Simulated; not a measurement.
RhPb on a mismatched substrate

Level of theory: DFT PBEsol, scalar-relativistic, plane waves, PAW. Settings: 420 eV cutoff, 6×6×8 k-mesh, Gaussian smearing of 0.10 eV, no spin polarisation.

The relaxed crystal:

```xyz
6
Lattice="5.6628 0.0000 0.0000 -2.8314 4.9041 0.0000 0.0000 0.0000 4.4427" Properties=species:S:1:pos:R:3 pbc="T T T"
Rh    2.8314    0.0000    0.0000
Rh    1.4157    2.4520    0.0000
Rh   -1.4157    2.4520    0.0000
Pb    0.0000    3.2694    2.2214
Pb    2.8314    1.6347    2.2214
Pb    0.0000    0.0000    0.0000
```

The a-b plane is strained alike in both directions, as on a substrate, while c and the atoms relax within the symmetry that the strain leaves. Stress is positive in compression; energies are free energies at the smearing used, per atom. In a metal the modulus and the response of c depend on the k mesh and the smearing, and in simple metals such as Al they can be off by tens of per cent.

Spin–orbit coupling is left out, which can shift energies with elements as heavy as these.

| strain (%) | c (Å) | σ in plane (GPa) | ΔE (meV/atom) |
| --- | --- | --- | --- |
| -6.0 | 4.6423 | 22.62 | 156.34 |
| -4.0 | 4.5629 | 13.76 | 65.09 |
| -2.0 | 4.4992 | 6.16 | 14.99 |
| +0.0 | 4.4427 | 0.00 | 0.00 |
| +2.0 | 4.3853 | -4.67 | 12.55 |
| +4.0 | 4.3288 | -8.26 | 46.53 |
| +6.0 | 4.2684 | -10.73 | 96.62 |

Q: Get the biaxial modulus twice, from the stresses and from the energies of the innermost pair.

A: From stress: M = −Δσ/Δε = (6.16 − (-4.67)) / 0.040 = 271 GPa. Two in-plane directions each store σε/2, so the energy density is Mε²: M = (mean ΔE)/(V ε²) = 13.77 meV / (20.563 Å³ × 0.020²) × 0.16022 GPa Å³/meV = 268 GPa. The two agree.

Q: How well does Mε², with M from the stresses, predict the outermost points?

A: 125.0 meV predicted against 156.3 computed at -6.0 %; 125.0 meV predicted against 96.6 computed at +6.0 %. Compression costs more than stretching, the usual sign of bonds that stiffen as they shorten.

Q: How does c respond, and up to what thickness can a film with 1 % or 2 % misfit stay coherent on a thick substrate?

A: c answers with ε_c = −0.64 ε. In an isotropic solid that ratio is 2ν/(1 − ν), so ν = r/(2 + r) = 0.24. A film of thickness h stores Mε²h per area, 27.1 mJ/m² per nm at 1 %. The Matthews–Blakeslee balance for pure edge misfit dislocations, h = b/(8πf(1 + ν)) × (ln(h/b) + 1), with b taken as the in-plane vector a = 5.66 Å, solved by iteration, gives 6.1 nm at f = 1 % and 2.1 nm at 2 %. This is an isotropic estimate in which the moduli cancel; the real Burgers vector, glide system, anisotropy and slow kinetics can shift it by a factor of a few, mostly upward.

Wall times with 6 atoms in the input, where recorded: PBEsol single point, 14 s on one thread of Arm Neoverse V1; PBEsol cell relaxation (6 runs), 47 to 74 s each on one thread of Intel Xeon Platinum 8259CL (Skylake/Cascade Lake). Launch command: `dft run input.yaml --threads 1 --pin off --max-ram 2560MiB --backend cpu --events-out ev --progress --plain --runs-dir out`. This isn't a like-for-like benchmark. The hosts were shared with other jobs. The program was a development build.
